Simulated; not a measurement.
## Field gradients at the nuclei in Rb4CdBr6

The cell is a Materials Project structure (computed, not necessarily an observed phase), taken as it stands.

```xyz
22
Lattice="6.5565 3.7854 5.4482 -6.5565 3.7854 5.4482 0.0000 -7.5708 5.4482" Properties=species:S:1:pos:R:3 pbc="T T T"
Rb    1.6000   -3.7854    6.8102
Rb    2.4783    3.2784    6.8102
Rb   -4.0783    0.5070    6.8102
Rb   -1.6000    3.7854    9.5343
Rb   -2.4783   -3.2784    9.5343
Rb    4.0783   -0.5070    9.5343
Rb    0.0000    0.0000   12.2584
Rb    0.0000    0.0000    4.0861
Cd    0.0000    0.0000    8.1722
Cd    0.0000    0.0000    0.0000
Br   -0.8443    2.1449    6.5411
Br   -1.4354   -1.8036    6.5411
Br    2.2797   -0.3413    6.5411
Br    5.7122    1.6405    7.0793
Br   -4.2768    4.1267    7.0793
Br   -1.4354   -5.7672    7.0793
Br    0.8443   -2.1449    9.8034
Br    1.4354    1.8036    9.8034
Br   -2.2797    0.3413    9.8034
Br   -5.7122   -1.6405    9.2652
Br    1.4354    5.7672    9.2652
Br    4.2768   -4.1267    9.2652
```

Sites (sets of like atoms) are named by element and the number of their first atom in this list.

All values are calculated (DFT, r2SCAN, plane waves and PAW, scalar-relativistic, 500 eV cutoff, Γ-centred 3×3×3 k-points, Fermi–Dirac smearing 0.02 eV), not measured.

C_Q = eQV_zz/h, which is 24.18 MHz for Q = 1 b and V_zz = 10²¹ V/m²; η = (V_xx − V_yy)/V_zz. Directions are in the Cartesian axes of the cell vectors above, for the atom listed; none is given where the gradient is under 0.02 or η is above 0.95.

| site | first atom | first shell | V_zz (10²¹ V/m²) | η | direction of V_zz (x, y, z) |
| --- | --- | --- | --- | --- | --- |
| Rb1 | 1 | 8 Br at 3.50–3.65 Å | -2.42 | 0.13 | 0.00 0.87 0.50 |
| Rb7 | 7 | 6 Br at 3.37 Å | -4.63 | 0.00 | 0.00 0.00 1.00 |
| Cd | 9 | 6 Br at 2.82 Å | -0.11 | 0.00 | 0.00 0.00 1.00 |
| Br | 11 | 1 Cd at 2.82 Å | 13.92 | 0.16 | -0.29 0.74 -0.61 |

An axis of threefold or higher order runs through Rb7 and Cd, so V_zz lies along it and η is zero. At Br V_zz points along its bond to Cd (within 3°).

Without spin–orbit coupling (the program notes it for Cd and Rb) the gradients can shift by some per cent, and by up to a factor of two, as the program warns.

Timing: the run behind this (22 atoms in its input) took 69 s of wall time on one thread of Intel Xeon 6975P-C (Granite Rapids). Command: `dft run input.yaml --threads 1 --pin off --max-ram 2560MiB --backend cpu --events-out ev --progress --plain --runs-dir out`. The host was shared, so the time is rough. The program was a development build.
